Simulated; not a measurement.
# Eu4Bi2O (I4/mmm): the equilibrium volume

Aim: the volume at which the pressure of Eu4Bi2O (I4/mmm) vanishes.

Method: DFT PBE+U (U_eff = 3 eV on Eu 4f), scalar-relativistic, plane waves, PAW.

2 further runs of the same task are left out: 1 that didn't finish, 1 set aside as unsound or not needed.

**1. The structure to begin with**

It takes space group I4/mmm (No. 139, tetragonal). The conventional cell has a = 4.951 Å, b = 4.951 Å, c = 17.200 Å, α = 90.00°, β = 90.00°, γ = 90.00°. Around Bi (site symmetry 4mm) lie 9 Eu at 3.37 to 3.53 Å. Eu (site symmetry mmm) is surrounded by 2 O at 2.48 Å. Eu (site symmetry 4mm) has 1 O at 2.82 Å in its first shell of neighbours. O (site symmetry 4/mmm) has 6 Eu at 2.48 to 2.82 Å in its first shell of neighbours.

Coordinates:

```
Bi Eu O
1.0
    -2.47530    2.47530    8.60016
     2.47530   -2.47530    8.60016
     2.47530    2.47530   -8.60016
Bi Eu O
2 4 1
Direct
  0.63974 0.63974 0.00000
  0.36026 0.36026 0.00000
  0.00000 0.50000 0.50000
  0.50000 0.00000 0.50000
  0.83585 0.83585 0.00000
  0.16415 0.16415 0.00000
  0.00000 0.00000 0.00000
```

Starting moments: Eu 7.00 μB.

**2. The first run (PBE+U, 6×6×6 mesh)**

Input file input.yaml:

```yaml
crystal:
  lattice:
    - [-2.47529909, 2.47529909, 8.60016169]
    - [2.47529909, -2.47529909, 8.60016169]
    - [2.47529909, 2.47529909, -8.60016169]
  atoms:
    - { symbol: Bi, position: [0.63973925, 0.63973925, 0.0] }
    - { symbol: Bi, position: [0.36026075, 0.36026075, 0.0] }
    - { symbol: Eu, position: [0.0, 0.5, 0.5], spin: 7.0 }
    - { symbol: Eu, position: [0.5, 0.0, 0.5], spin: 7.0 }
    - { symbol: Eu, position: [0.83585341, 0.83585341, 0.0], spin: 7.0 }
    - { symbol: Eu, position: [0.16414659, 0.16414659, 0.0], spin: 7.0 }
    - { symbol: O, position: [0.0, 0.0, 0.0] }
basis:
  ecutwfc: 420
kpoints:
  mp_grid: { grid: [6, 6, 6] }
hamiltonian:
  xc: pbe
  hubbard: { sites: [{ species: Eu, l: f, u_eff: 3.0 }] }
scf:
  occupations: { method: gaussian, width: 0.1 }
  lower_state_search: "off"
output:
  forces: true
  stress: true
  eigenvalues: true
  populations: true
  hubbard: { sites: [{ species: Eu, l: f }] }
magnetization:
  spin_polarized: true
```

On the command line:

```
> dft run input.yaml --threads 8 --pin off --max-ram 14336MiB --backend cpu --events-out ev --progress --plain --runs-dir out
```

Log:

```text
Warning: RAYON_NUM_THREADS=8 ignored (pool sized by the plan → 8); use --threads N
basis.fft_grid_basis auto: the FFT boxes are laid along the combinations [[1, 0, 1], [0, 1, 1], [0, 0, 1]] of the cell's own vectors, 4.951, 4.951 and 9.285 Å long. The dense box has 36×36×64 points. Along the cell's own vectors, as sized, it would have 64×64×64, 3.16 times as many. Of the 16 symmetry operations that the crystal satisfies within crystal.symmetry.tolerance (time reversal apart; of a slab, those that keep its plane) the dense box along the cell's own vectors carries 16, and the one as laid loses 12 of those. basis.fft_grid_basis: typed keeps the cell's own vectors: state it where this run's energies or levels are differenced outside the engine with another run's, or held beside a run that keeps those vectors.
Bi: projections on atomic orbitals take those of the free atom [Xe 4f14] 5d10 6s2 6p3, of charge +0.00 (hamiltonian.pseudopotentials.projection_atoms); the dataset's partial waves leave at most 4.7e-5 of an orbital's norm unspanned inside its sphere
Eu: projections on atomic orbitals take those of the free atom [Kr 4d10] 4f7 5s2 5p6 5d0 6s2, of charge +0.00 (hamiltonian.pseudopotentials.projection_atoms); the dataset's partial waves leave at most 1.0e-3 of an orbital's norm unspanned inside its sphere
O: projections on atomic orbitals take those of the free atom [He] 2s2 2p4, of charge +0.00 (hamiltonian.pseudopotentials.projection_atoms); the dataset's partial waves leave at most 1.9e-8 of an orbital's norm unspanned inside its sphere
Engine: dft, aarch64-unknown-linux-gnu
Pseudopotentials: kind: paw
Pseudopotential: Bi, paw, valence charge 15, recommended cutoff 420 eV (normal), Bi.paw
Pseudopotential: Eu, paw, valence charge 17, recommended cutoff 420 eV (normal), Eu.paw
Pseudopotential: O, paw, valence charge 6, recommended cutoff 420 eV (normal), O.paw
Functional definition: PBE
  parameter kappa = 0.804
  parameter beta = 0.06672455060314922
  exchange = pbe_x(kappa = kappa, mu = beta*pi^2/3)
  correlation = pbe_c(beta = beta)
Crystal: 7 atoms, lattice volume = 210.776 Å³
Basis set: ecut = 420 eV, 4145 PW (Γ), FFT grids on a1+a3, a2+a3, a3, exchange–correlation on 72×72×128 points (8 copies of the dense FFT grid, shifted against one another)
Bands: 80, of which v1, the nominal top of the filled ones, is band 52 counted from 1 (51 counted from 0)
Symmetry: 16 space group operations
Space group: I4/mmm (ITA 139), of the structure as read, at distance tolerance 6.0e-5 Å
Magnetic group: BNS 139.531 (UNI 1191), of the structure as read, at distance tolerance 6.0e-5 Å
k-points: 30 of 216
Non-local potential: Bi, projectors of the file, l = 0: 2, l = 1: 2, l = 2: 2, l = 3: 2
Non-local potential: Eu, projectors of the file, l = 0: 3, l = 1: 2, l = 2: 2, l = 3: 3
Non-local potential: O, projectors of the file, l = 0: 2, l = 1: 2, l = 2: 1
PAW form: soft (Blöchl's): semilocal exchange-correlation on the pseudo side does not see the compensation charge
PAW one-centre angular grid: Bi, 590 points (default); XC on 64 Gauss nodes
PAW one-centre angular grid: Eu, 590 points (default); XC on 64 Gauss nodes
PAW one-centre angular grid: O, 110 points (default); XC on 64 Gauss nodes
Initial density: superposition of atomic densities (chi_scale 0.1, normalization cell, long waves kept (reshape's long-wave potential 0.79 eV rms))
Starting moments: Σ|m| = 28 μB on 4 of 7 sites
Initial wavefunctions: pseudopotential atomic-orbital guess
Functional: x = pbe(κ = 0.804, μ = 0.2195149727645171), c = pbe(β = 0.06672455060314922)
SCF iter   1: F=—  HF=-60426.101670 eV  |F-HF|=—  |Δ(HF+E_count)|=         —  Δρ=2.72e-1 (↑2.72e-1 ↓2.15e-1)  dr2=1.30e1  dr2_m=1.14e2  M=28.000 μB ∫|m|=29.199 μB  β_m=1.00  ethr=3.10e-3  ⟨swp⟩=6.2  Hψ=19338  notcnv=0
preconditioner: auto → Kerker (q_TF=auto, 2.425 Å⁻¹)  [metal: Δε(μ)=0.063 eV  Ē_g=15.016 eV  σ=0.100 eV  W_gap=0.34  n_scr=50 (ndim 8)  ℏωp=25.1 eV  f_vac=0.000  D(μ)=0.24/eV (n_scr^D=0)]
spin=Collinear: Kerker preconditioning applied to the charge; magnetization (m = ρ↑ − ρ↓) channel mixes plain (no charge-response kernel on spin).
SCF iter   2: F=—  HF=-60400.660456 eV  |F-HF|=—  |Δ(HF+E_count)|=    2.54e1  Δρ=4.43e-2 (↑4.43e-2 ↓2.30e-2)  dr2=5.41e0  dr2_m=1.79e0  M=28.000 μB ∫|m|=28.817 μB  β_m=1.00  ethr=3.10e-3  ⟨swp⟩=3.5  Hψ=12506  notcnv=0  defer=581
SCF iter   3: F=—  HF=-60410.153016 eV  |F-HF|=—  |Δ(HF+E_count)|=    9.49e0  Δρ=1.08e-2 (↑1.08e-2 ↓8.06e-3)  dr2=2.26e0  dr2_m=2.74e-2  M=27.999 μB ∫|m|=28.680 μB  β_m=0.30  ethr=3.10e-3  ⟨swp⟩=4.0  Hψ=11037  notcnv=0  defer=532
SCF iter   4: F=—  HF=-60421.045332 eV  |F-HF|=—  |Δ(HF+E_count)|=    1.09e1  Δρ=7.54e-3 (↑7.54e-3 ↓6.25e-3)  dr2=2.00e-1  dr2_m=4.74e-2  M=27.999 μB ∫|m|=28.685 μB  β_m=0.30  ethr=2.17e-3  ⟨swp⟩=5.6  Hψ=14602  notcnv=0  defer=539
SCF iter   5: F=—  HF=-60428.155737 eV  |F-HF|=—  |Δ(HF+E_count)|=    7.11e0  Δρ=7.01e-3 (↑3.33e-3 ↓7.01e-3)  dr2=1.36e-1  dr2_m=3.39e-2  M=28.000 μB ∫|m|=28.675 μB  β_m=1.00  ethr=1.93e-4  ⟨swp⟩=4.5  Hψ=11263  notcnv=0  defer=513
SCF iter   6: F=—  HF=-60430.880967 eV  |F-HF|=—  |Δ(HF+E_count)|=    2.73e0  Δρ=3.12e-3 (↑3.12e-3 ↓2.93e-3)  dr2=3.75e-2  dr2_m=1.07e-2  M=28.000 μB ∫|m|=28.666 μB  β_m=0.30  ethr=1.31e-4  ⟨swp⟩=4.7  Hψ=11420  notcnv=0  defer=505
SCF iter   7: F=—  HF=-60432.465538 eV  |F-HF|=—  |Δ(HF+E_count)|=    1.58e0  Δρ=2.71e-3 (↑2.19e-3 ↓2.71e-3)  dr2=1.21e-2  dr2_m=1.02e-2  M=28.000 μB ∫|m|=28.659 μB  β_m=0.30  ethr=3.61e-5  ⟨swp⟩=4.0  Hψ=9785  notcnv=0  defer=501
SCF iter   8: F=—  HF=-60433.101115 eV  |F-HF|=—  |Δ(HF+E_count)|=   6.36e-1  Δρ=2.43e-3 (↑2.43e-3 ↓2.32e-3)  dr2=4.70e-3  dr2_m=1.01e-2  M=28.000 μB ∫|m|=28.658 μB  β_m=0.30  ethr=1.17e-5  ⟨swp⟩=3.8  Hψ=9363  notcnv=0  defer=504
Mixer restart at iter 8: flushing history
spin-set hold released at iteration 8 (site moments contracting): the magnetisation degrees of freedom join the quasi-Newton model from the next iteration; the mixer history was flushed
SCF iter   9: F=—  HF=-60433.386072 eV  |F-HF|=—  |Δ(HF+E_count)|=   2.85e-1  Δρ=2.08e-3 (↑1.86e-3 ↓2.08e-3)  dr2=3.03e-3  dr2_m=7.00e-3  M=28.000 μB ∫|m|=28.660 μB  β_m=0.65  ethr=4.52e-6  ⟨swp⟩=2.6  Hψ=8225  notcnv=0  defer=499
SCF iter  10: F=—  HF=-60433.674708 eV  |F-HF|=—  |Δ(HF+E_count)|=   2.89e-1  Δρ=1.59e-3 (↑1.59e-3 ↓5.39e-4)  dr2=2.69e-3  dr2_m=2.11e-3  M=28.000 μB ∫|m|=28.664 μB  β_m=0.63  ethr=2.91e-6  ⟨swp⟩=4.3  Hψ=10933  notcnv=0  defer=498
SCF iter  11: F=—  HF=-60433.673976 eV  |F-HF|=—  |Δ(HF+E_count)|=   7.31e-4  Δρ=3.98e-4 (↑2.62e-4 ↓3.98e-4)  dr2=4.52e-4  dr2_m=1.48e-4  M=28.000 μB ∫|m|=28.668 μB  β_m=0.68  ethr=2.58e-6  ⟨swp⟩=2.5  Hψ=8887  notcnv=0  defer=495
SCF iter  12: F=—  HF=-60433.674165 eV  |F-HF|=—  |Δ(HF+E_count)|=   1.89e-4  Δρ=2.41e-4 (↑2.41e-4 ↓1.39e-4)  dr2=2.58e-4  dr2_m=4.77e-5  M=28.000 μB ∫|m|=28.669 μB  β_m=0.66  ethr=4.35e-7  ⟨swp⟩=2.1  Hψ=6993  notcnv=0  defer=495
SCF iter  13: F=—  HF=-60433.674171 eV  |F-HF|=—  |Δ(HF+E_count)|=   5.61e-6  Δρ=1.41e-4 (↑1.41e-4 ↓5.67e-5)  dr2=9.77e-5  dr2_m=1.18e-5  M=28.000 μB ∫|m|=28.670 μB  β_m=0.59  ethr=2.48e-7  ⟨swp⟩=2.3  Hψ=7111  notcnv=0  defer=495
SCF iter  14: F=—  HF=-60433.674256 eV  |F-HF|=—  |Δ(HF+E_count)|=   8.56e-5  Δρ=3.38e-5 (↑3.38e-5 ↓3.22e-5)  dr2=3.74e-5  dr2_m=4.63e-7  M=28.000 μB ∫|m|=28.670 μB  β_m=0.79  ethr=9.40e-8  ⟨swp⟩=2.0  Hψ=5567  notcnv=0  defer=495
SCF iter  15: F=—  HF=-60433.674252 eV  |F-HF|=—  |Δ(HF+E_count)|=   4.71e-6  Δρ=2.21e-5 (↑2.21e-5 ↓1.86e-5)  dr2=3.77e-6  dr2_m=1.66e-8  M=28.000 μB ∫|m|=28.670 μB  β_m=0.65  ethr=3.59e-8  ⟨swp⟩=2.0  Hψ=5500  notcnv=0  defer=495
SCF iter  16: F=—  HF=-60433.674251 eV  |F-HF|=—  |Δ(HF+E_count)|=   6.43e-7  Δρ=7.11e-6 (↑7.11e-6 ↓4.76e-6)  dr2=6.89e-7  dr2_m=2.00e-8  M=28.000 μB ∫|m|=28.671 μB  β_m=0.82  ethr=3.62e-9  ⟨swp⟩=2.0  Hψ=5715  notcnv=0  defer=495
SCF iter  17: F=—  HF=-60433.674251 eV  |F-HF|=—  |Δ(HF+E_count)|=   2.19e-8  Δρ=3.41e-6 (↑3.41e-6 ↓1.79e-6)  dr2=1.61e-7  dr2_m=3.30e-9  M=28.000 μB ∫|m|=28.670 μB  β_m=0.91  ethr=6.63e-10  ⟨swp⟩=2.0  Hψ=4888  notcnv=0  defer=495
SCF iter  18: F=-60433.674251 eV  HF=-60433.674251 eV  |F-HF|=1.11e-9  |Δ(HF+E_count)|=   2.47e-9  Δρ=8.14e-7 (↑8.14e-7 ↓5.86e-7)  dr2=7.04e-9  dr2_m=2.81e-10  M=28.000 μB ∫|m|=28.670 μB  ethr=9.62e-11  ⟨swp⟩=16.2  Hψ=26245  notcnv=0
SCF 1 converged in 18 iterations: F = -60433.674251 eV  dr2 = 7.04e-9
SCF converged after 18 iterations
Magnetization: 28.0000 μB (66.0000 up, 38.0000 down)
Absolute magnetization: 28.6755 μB (∫|ρ↑−ρ↓|, with the PAW one-centre terms)
Spin contamination: 0.0698 ħ² per cell (⟨S²⟩ above its minimum at these occupations)
Per-site moments (μB) at R_I (Å): [(-0.10223338581891961, 1.3914561257012878), (-0.10223338581892003, 1.3914561257012878), (6.673215964738657, 1.021060874625), (6.673215964738657, 1.021060874625), (6.838984787795494, 1.1646419522612628), (6.8389847877954955, 1.1646419522612632), (-0.09282333748255035, 1.021060874625)]
Free energy (F): -60433.674251 eV
Harris-Foulkes:  -60433.674251 eV  (|F-HF|=1.11e-9)
Internal energy: -60433.671969 eV  (E = F + TS)
E sigma→0 (E₀):  -60433.673110 eV
Entropy (-TS):   -0.002281 eV (-0.326 meV/atom)
Fermi energy:    11.068657 eV
--- Per-component energies (eV) ---
  E_band       = -210.598573
  E_kinetic    = 2189.578972
  E_local      = -11984.964911  (includes V_loc(G=0)·N_el)
  E_nonlocal   = 3074.937350
  E_hartree    = 4628.823197
  E_xc         = -1084.933746
  E_vxc        = -1194.503037  (∫ρ·V_xc dr)
  E_hubbard    = 0.454325  (on-site DFT+U / exact-exchange correction)
  E_vhub       = -40.817265  (the Hubbard potential's part of the band-sum identity)
  E_paw        = -47048.353458  (= ΣΔE_a)
  E_vpaw       = -1512.478897  (= ΣTr[D̂ρ^β])
  E_aug_tail   = 0.001516  (compensation charges beyond the density's cutoff)
  E_ewald      = -10209.215215
  E_smearing   = -0.002281  (= −TS)
  E_closure    = -0.000000  (closes the sum)
  Σ components = -60433.674251   (vs F -60433.674251, Δ=0.00e0)
--- Forces (eV/Å), atoms counted from 1 ---
  atom   1  Bi     0.00000000     0.00000000     0.00879127
  atom   2  Bi    -0.00000000     0.00000000    -0.00879127
  atom   3  Eu     0.00000000     0.00000000     0.00000000
  atom   4  Eu     0.00000000     0.00000000     0.00000000
  atom   5  Eu     0.00000000    -0.00000000    -0.07877032
  atom   6  Eu     0.00000000     0.00000000     0.07877032
  atom   7  O     -0.00000000     0.00000000     0.00000000
  max |Σ_I F_I| component: 2.78e-17 eV/Å
--- Stress (GPa, compression-positive) ---
        0.895246       0.000000      -0.000000
        0.000000       0.895246      -0.000000
        0.000000       0.000000       0.810348
  P = ⅓ Tr σ = 0.8669 GPa (8.669 kbar)
--- Band table (eV; the first three rows and the last of 60) ---
  k-point 0 ↑: bands = ["-30.1104", "-30.1072", "-29.8030", "-29.7101", "-10.9165", "-10.9111", "-10.9106", "-10.9106", "-10.9105", "-10.9076", "-10.9045", "-10.9026", "-10.9026", "-10.8977", "-9.0863", "-9.0661", "-9.0542", "-9.0542", "-8.9640", "-8.9640", "-8.8750", "-8.8750", "-8.6543", "-8.5849", "-8.3802", "-8.3802", "-7.1148", "0.4973", "0.9171", "6.8354", "7.5681", "7.5681", "7.5788", "9.2690", "9.2690", "9.4496", "9.4918", "9.4918", "9.7881", "9.7895", "9.7923", "9.7975", "9.8242", "9.8242", "9.8395", "9.8395", "9.8447", "9.8659", "9.9478", "9.9478", "9.9928", "10.0594", "10.0648", "10.0648", "10.0866", "10.0866", "10.1316", "10.1486", "10.1486", "10.1950", "10.2117", "10.3136", "10.3136", "11.0422", "11.1512", "11.1837", "11.1837", "11.3220", "11.3488", "11.3881", "11.6492", "11.8951", "11.8951", "13.0195", "13.4871", "13.7547", "13.8244", "14.9090", "14.9090", "15.1038"]
  k-point 1 ↑: bands = ["-30.1097", "-30.1072", "-29.7914", "-29.7218", "-10.9195", "-10.9165", "-10.9162", "-10.9082", "-10.9082", "-10.9071", "-10.9060", "-10.9039", "-10.9005", "-10.8968", "-9.3743", "-9.0782", "-8.9853", "-8.9825", "-8.9698", "-8.9449", "-8.9043", "-8.7845", "-8.6677", "-8.6474", "-8.5912", "-8.3567", "-6.6245", "0.6564", "0.9517", "6.7152", "7.1264", "7.2013", "7.9487", "8.7827", "8.8692", "9.1937", "9.2500", "9.3836", "9.7833", "9.7939", "9.7945", "9.7958", "9.8208", "9.8350", "9.8410", "9.8431", "9.8588", "9.8888", "9.9004", "9.9010", "9.9160", "9.9583", "10.0130", "10.0334", "10.0504", "10.0504", "10.0833", "10.0989", "10.1129", "10.1375", "10.1685", "10.1928", "10.2185", "10.3482", "10.5334", "10.5644", "11.4364", "11.6696", "11.9354", "12.2811", "12.6613", "12.6801", "12.6836", "13.5243", "13.7996", "14.3794", "14.6664", "14.6967", "15.0474", "15.0536"]
  k-point 2 ↑: bands = ["-30.1084", "-30.1073", "-29.7678", "-29.7446", "-10.9187", "-10.9181", "-10.9176", "-10.9094", "-10.9087", "-10.9062", "-10.9040", "-10.9034", "-10.8953", "-10.8952", "-9.8415", "-9.0478", "-9.0217", "-9.0208", "-8.9620", "-8.9598", "-8.9446", "-8.8627", "-8.6231", "-8.6025", "-8.4850", "-8.2976", "-5.9449", "0.9039", "0.9300", "6.3741", "6.4224", "6.5213", "8.2582", "8.7082", "8.7801", "8.8247", "9.0313", "9.1781", "9.7867", "9.7870", "9.7966", "9.8148", "9.8182", "9.8373", "9.8389", "9.8407", "9.8461", "9.8482", "9.8717", "9.8735", "9.8863", "9.9443", "9.9520", "9.9994", "10.0064", "10.0285", "10.0562", "10.0745", "10.0827", "10.1326", "10.1701", "10.1975", "10.2068", "10.2089", "10.2187", "10.3253", "11.7369", "11.9608", "12.3294", "12.5655", "13.0842", "13.1165", "13.7202", "14.1015", "14.1348", "14.3716", "14.6457", "14.6620", "14.8881", "15.1280"]
  k-point 29 ↓: bands = ["-26.9666", "-26.9661", "-26.7041", "-26.5850", "-10.9321", "-10.9317", "-10.9295", "-10.9292", "-10.9276", "-10.9276", "-10.9225", "-10.9211", "-10.9211", "-10.9197", "-7.5706", "-6.8316", "-6.8178", "-6.8178", "-6.5927", "-6.5927", "-6.5562", "-6.5562", "-6.3633", "-6.3472", "-6.2571", "-6.0105", "-6.0105", "0.6276", "0.7477", "7.0497", "7.8876", "7.8876", "8.3093", "9.2291", "9.7139", "9.7139", "10.3960", "10.3960", "11.3196", "11.7082", "12.0672", "12.8717", "13.0879", "13.5723", "13.5723", "13.8734", "13.8967", "13.8967", "14.1339", "15.0443", "15.4008", "15.8352", "15.8710", "15.9687", "15.9687", "16.7959", "17.0281", "17.3853", "17.3853", "17.4462", "17.4462", "17.4890", "17.4917", "17.5667", "17.5667", "17.5764", "17.5975", "17.5975", "17.6352", "17.6480", "17.6650", "17.6974", "17.6974", "17.7218", "17.7218", "17.7234", "17.7862", "17.7862", "17.8079", "17.8091"]
Occupation matrices written to <dir>
--- Löwdin populations: 7 sites ---
  site symbol       q [e]    m [muB]
     0     Bi     15.2957    -0.1713
     1     Bi     15.2957    -0.1713
     2     Eu     16.7640     7.1001
     3     Eu     16.7640     7.1001
     4     Eu     16.6066     7.1123
     5     Eu     16.6066     7.1123
     6      O      6.5525    -0.1051
  spilling = 0.001104 (of n_electrons = 104.000000)
--- Occupation matrices: 4 shells (run DFT+U table (all-electron-ortho-atomic); ε = 4.78e-4) ---
  Eu2 f_4F: site group D2h (mmm)
  Eu2 f_4F up     Tr n = 6.9133  λ = 0.969 0.985 0.987 0.992 0.993 0.993 0.995  [x(x2-3y2) 0.66 B2u(1.00) | xyz 1.00 Au(1.00) | yz2 0.93 B3u(1.00) | z(x2-y2) 0.79 B1u(1.00) | 2× y(3x2-y2) 0.47 B2u(0.50) | z3 0.79 B1u(1.00)]
  Eu2 f_4F dn     Tr n = 0.0206  λ = 0.001 0.002 0.002 0.002 0.004 0.004 0.007  [xz2 0.63 B2u(1.00) | 3× xyz 0.33 Au(0.33) | 2× z(x2-y2) 0.45 B1u(0.50) | x(x2-3y2) 0.63 B2u(1.00)]
  Eu3 f_4F: site group D2h (mmm)
  Eu3 f_4F up     Tr n = 6.9133  λ = 0.969 0.985 0.987 0.992 0.993 0.993 0.995  [y(3x2-y2) 0.66 B2u(1.00) | xyz 1.00 Au(1.00) | xz2 0.93 B3u(1.00) | z(x2-y2) 0.79 B1u(1.00) | 2× x(x2-3y2) 0.47 B2u(0.50) | z3 0.79 B1u(1.00)]
  Eu3 f_4F dn     Tr n = 0.0206  λ = 0.001 0.002 0.002 0.002 0.004 0.004 0.007  [yz2 0.63 B2u(1.00) | 3× xyz 0.33 Au(0.33) | 2× z(x2-y2) 0.45 B1u(0.50) | y(3x2-y2) 0.63 B2u(1.00)]
  Eu4 f_4F: site group C4v (4mm)
  Eu4 f_4F up     Tr n = 6.9644  λ = 0.991 0.994 0.994 0.995 0.996 0.997 0.997  [z3 1.00 A1(1.00) | 2× x(x2-3y2) 0.35 E(1.00) | 2× z(x2-y2) 0.50 B1(0.50) | 2× xz2 0.35 E(1.00)]
  Eu4 f_4F dn     Tr n = 0.0104  λ = 0.000 0.001 0.001 0.001 0.002 0.002 0.003  [z(x2-y2) 1.00 B1(1.00) | 3× xyz 0.33 E(0.67) | 2× x(x2-3y2) 0.27 E(1.00) | z3 1.00 A1(1.00)]
  Eu5 f_4F: site group C4v (4mm)
  Eu5 f_4F up     Tr n = 6.9644  λ = 0.991 0.994 0.994 0.995 0.996 0.997 0.997  [z3 1.00 A1(1.00) | 2× x(x2-3y2) 0.35 E(1.00) | 2× z(x2-y2) 0.50 B1(0.50) | 2× xz2 0.35 E(1.00)]
  Eu5 f_4F dn     Tr n = 0.0104  λ = 0.000 0.001 0.001 0.001 0.002 0.002 0.003  [z(x2-y2) 1.00 B1(1.00) | 3× xyz 0.33 E(0.67) | 2× x(x2-3y2) 0.27 E(1.00) | z3 1.00 A1(1.00)]
  Tr n, λ and their labels are of the run-group-symmetrised matrices; stabiliser: 16 of 32 elements of G0×{1,Θ} (closed), max defect 2.9e-15 at τ = 1.0e-4
```

It took 19 s on 8 threads of Arm Neoverse V1, shared host; peak memory 1.7 GiB.

Result: volume 30.111 Å³/atom, pressure 0.87 GPa, metallic, spin moments in the atoms' spheres Bi -0.10; Eu 6.67, 6.84; O -0.09 μB.

[end of part 1 of 2]
